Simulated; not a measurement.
Write a Python script for the DFT code, driven from Python that makes a band structure of SrZrO3, space group I4/mcm. Use: PBEsol, PAW, cutoff 381 eV, 4×4×4 k-points, fixed occupations.

Contents of `srzro3.vasp`:
```text
SrZrO3
1.0
  -2.88483658    2.88483658    4.18428812
   2.88483658   -2.88483658    4.18428812
   2.88483658    2.88483658   -4.18428812
Sr Zr O
2 2 6
Direct
   0.75000000    0.25000000    0.50000000
   0.25000000    0.75000000    0.50000000
   0.00000000    0.00000000    0.00000000
   0.50000000    0.50000000    0.00000000
   0.19176805    0.69176805    0.88353610
   0.69176805    0.80823195    0.50000000
   0.30823195    0.19176805    0.50000000
   0.80823195    0.30823195    0.11646390
   0.25000000    0.25000000    0.00000000
   0.75000000    0.75000000    0.00000000
```

`srzro3_bands.py`
```python
"""Band structure of SrZrO3."""

from dataclasses import dataclass
from pathlib import Path
import logging
import sys
import warnings

import dft as az
from ase.io import read
import matplotlib.pyplot as plt
import numpy as np

logging.basicConfig(stream=sys.stdout, format="[%(levelname)s] %(message)s")
log = logging.getLogger("calc")
log.setLevel(logging.INFO)


@dataclass
class Settings:
    functional: str = "PBEsol"
    occupations: str = "Fixed"
    max_scf: int = 60
    extra_bands: int = 16


settings = Settings()

warnings.simplefilter("ignore", az.DeckWarning)

atoms = read("srzro3.vasp", format="vasp")
system = az.Crystal.from_ase(atoms)

# vertices of the path, as fractions of the reciprocal vectors
path = [
    ("G", (0.0, 0.0, 0.0)),
    ("X", (0.0, 0.0, 0.5)),
    ("P", (0.25, 0.25, 0.25)),
    ("N", (0.0, 0.5, 0.0)),
    ("G", (0.0, 0.0, 0.0)),
    ("M", (0.5, 0.5, -0.5)),
    ("S", (0.36883, 0.63117, -0.36883)),
]
job = (
    system.calculation()
    .functional(settings.functional)
    .basis(14 * az.Ha)
    .accuracy("low")
    .kpoints(4, center="gamma")
    .occupations(settings.occupations)
    .scf(max_iterations=settings.max_scf, extra_bands=settings.extra_bands, lower_state_search="light")
    .band_structure([point for _, point in path], intervals=10)
    .scf(extra_bands=8)
    .density()
    .potential()
    .electron_localization_function()
    .output_files(volumetric_format="npy")
)
with warnings.catch_warnings(record=True) as caught:
    warnings.simplefilter("always")
    done = job.run()
print("warnings raised:", sorted(w.category.__name__ for w in caught) or "none")
summary = done.report

energy = summary["free_energy_ev"]
log.info("F of the SrZrO3 cell: {:.6f} eV = {:.6f} Ry = {:.6f} Ha".format(energy, energy / 13.605693, energy / 27.211386))
log.info("Fermi level {:.4f} eV, {} k-points, {} symmetry operations".format(summary["fermi_energy_ev"], summary["n_kpoints"], summary["n_symmetry_ops"]))

print(len(summary["kpoints_frac"]), "irreducible k-points (fractions, weight)")
for k, weight in list(zip(summary["kpoints_frac"], summary["kweights"]))[:12]:
    print("  {:8.4f} {:8.4f} {:8.4f}".format(*k), f"{weight:10.6f}")

folder = Path(done.write_results("fields"))
log.info("densities in e/A^3, potentials in eV, ELF without unit")
for name in sorted(p.name for p in folder.glob("*.npy")):
    field = np.load(folder / name)
    log.info(f"{name:16s} {str(field.shape):16s} min {field.min():10.4f}  mean {field.mean():10.4f}  max {field.max():10.4f}")

bands = done.band_structure()
fermi = bands.fermi_energy_ev
log.info(f"zero of the bands: {fermi:.3f} eV, the Fermi level found on the SCF mesh")
reciprocal = 2 * np.pi * np.linalg.inv(done.lattice.cell_ang).T
steps = np.linalg.norm(np.diff(bands.kpoints_frac @ reciprocal, axis=0), axis=1)
distance = np.concatenate([[0], np.cumsum(steps)])
fig, ax = plt.subplots(figsize=(5, 4))
for channel, colour in zip(bands.channels, ("C0", "C3")):
    ax.plot(distance, channel.eigenvalues_ev - fermi, colour, lw=1)
ax.set_xticks(distance[::10], [label for label, _ in path])
ax.set(ylim=(-8, 8), ylabel="E - E_F (eV)", xlim=(0, distance[-1]))
ax.grid(axis="x")
fig.savefig("bands.png", dpi=100)
first = bands.channels[0].eigenvalues_ev - fermi
near = np.argsort(np.abs(first.mean(axis=0)))[:4]
for band in sorted(near):
    log.info(f"band {band + 1}: {first[:, band].min():.3f} to {first[:, band].max():.3f} eV")
```

`python srzro3_bands.py` gives:
```text
warnings raised: ['DeckWarning']
[INFO] F of the SrZrO3 cell: -18624.899230 eV = -1368.904857 Ry = -684.452428 Ha
[INFO] Fermi level 8.8333 eV, 13 k-points, 16 symmetry operations
13 irreducible k-points (fractions, weight)
    0.0000   0.0000   0.0000   0.015625
    0.0000   0.0000   0.2500   0.062500
    0.0000   0.0000  -0.5000   0.031250
    0.0000   0.2500   0.0000   0.125000
    0.0000   0.2500   0.2500   0.250000
    0.0000  -0.5000   0.0000   0.062500
    0.0000  -0.5000   0.2500   0.125000
    0.2500   0.2500   0.2500   0.031250
    0.2500   0.2500  -0.2500   0.031250
    0.2500  -0.5000  -0.5000   0.125000
    0.2500  -0.2500   0.2500   0.062500
    0.2500  -0.2500  -0.5000   0.062500
[INFO] densities in e/A^3, potentials in eV, ELF without unit
[INFO] elf.npy          (40, 40, 40)     min     0.0069  mean     0.3343  max     0.8784
[INFO] rho.npy          (40, 40, 40)     min     0.0270  mean     0.5743  max     7.6072
[INFO] v_es.npy         (40, 40, 40)     min  -174.0774  mean     3.5460  max    14.7631
[INFO] v_tot.npy        (40, 40, 40)     min  -207.5327  mean    -7.4145  max     8.4477
[INFO] zero of the bands: 8.833 eV, the Fermi level found on the SCF mesh
[INFO] band 37: -0.838 to -0.082 eV
[INFO] band 38: -0.621 to -0.082 eV
[INFO] band 39: -0.424 to -0.050 eV
[INFO] band 40: -0.407 to 0.000 eV
```

What to keep in mind:
- The settings weren't tested for convergence.
- The cutoff lies under the one recommended for these potentials.
- The run is spin-unpolarised.
- Under fixed occupations the level called the Fermi level is the highest filled one on the SCF mesh; off the mesh a filled band can lie a little above it.
- An absolute Fermi energy rests on an arbitrary zero of the periodic potential and has no direct meaning.
- The fields are valence quantities on the plane-wave grid; their values near the nuclei depend on the potentials.
- This cell is a computed structure, which may not be the phase found in nature.
- Levels are Kohn-Sham eigenvalues on this mesh, without spin-orbit coupling.
- The script silences the warnings on its input, which a real study should read.
- Processor time in the engine: 11 s on 1 thread of Intel(R) Xeon(R) Processor @ 2.30GHz, with other jobs on the host, peak memory 0.73 GiB.
